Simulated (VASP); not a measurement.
Write the native input for VASP 6.6.1 that does the following.

```yaml
Task: chemical shielding
Functional: PBE
Potentials_or_basis: VASP PAW PBE potentials, release 64 (W_sv, O)
Cutoff: 520 eV
k_mesh: 4 × 4 × 5
Occupations: gaussian, width 0.02 eV
Spin: no spin polarisation
Further_INCAR_settings: ALGO = Normal; EDIFF = 1e-08
```

The structure of WO3 lies in POSCAR:

```
WO3
1.0
    5.3031000000      0.0000000000      0.0000000000
    0.0000000000      5.3031000000      0.0000000000
    0.0000000000      0.0000000000      3.9348000000
W O
2 6
Direct
    0.0000000000      0.5000000000      0.0664000000
    0.5000000000      0.0000000000      0.9336000000
    0.0000000000      0.5000000000      0.5060000000
    0.5000000000      0.0000000000      0.4940000000
    0.2500000000      0.2500000000      0.0000000000
    0.7500000000      0.2500000000      0.0000000000
    0.7500000000      0.7500000000      0.0000000000
    0.2500000000      0.7500000000      0.0000000000
```

One way to write it, as run:

INCAR

```
SYSTEM = WO3
PREC = Accurate
ENCUT = 520
EDIFF = 1E-8
ISMEAR = 0
SIGMA = 0.02
LREAL = .FALSE.
LASPH = .TRUE.
NELM = 80
ALGO = Normal
ISIF = 2
LWAVE = .FALSE.
LCHARG = .FALSE.
GGA = PE
LCHIMAG = .TRUE.
DQ = 0.001
ICHIBARE = 1
LNMR_SYM_RED = .TRUE.
```

KPOINTS

```
Automatic mesh
0
G
  4 4 5
  0 0 0
```

Potentials or basis: VASP PAW PBE potentials, release 64 (W_sv, O).

Command:

```bash
$ cat potpaw_PBE.64/W_sv/POTCAR potpaw_PBE.64/O/POTCAR > POTCAR
$ mpirun -np 1 vasp_std > vasp.out
```

Run time: 12 min on 1 thread of Intel(R) Xeon(R) 6975P-C (Granite Rapids), with other jobs on the host, peak memory 0.47 GiB.
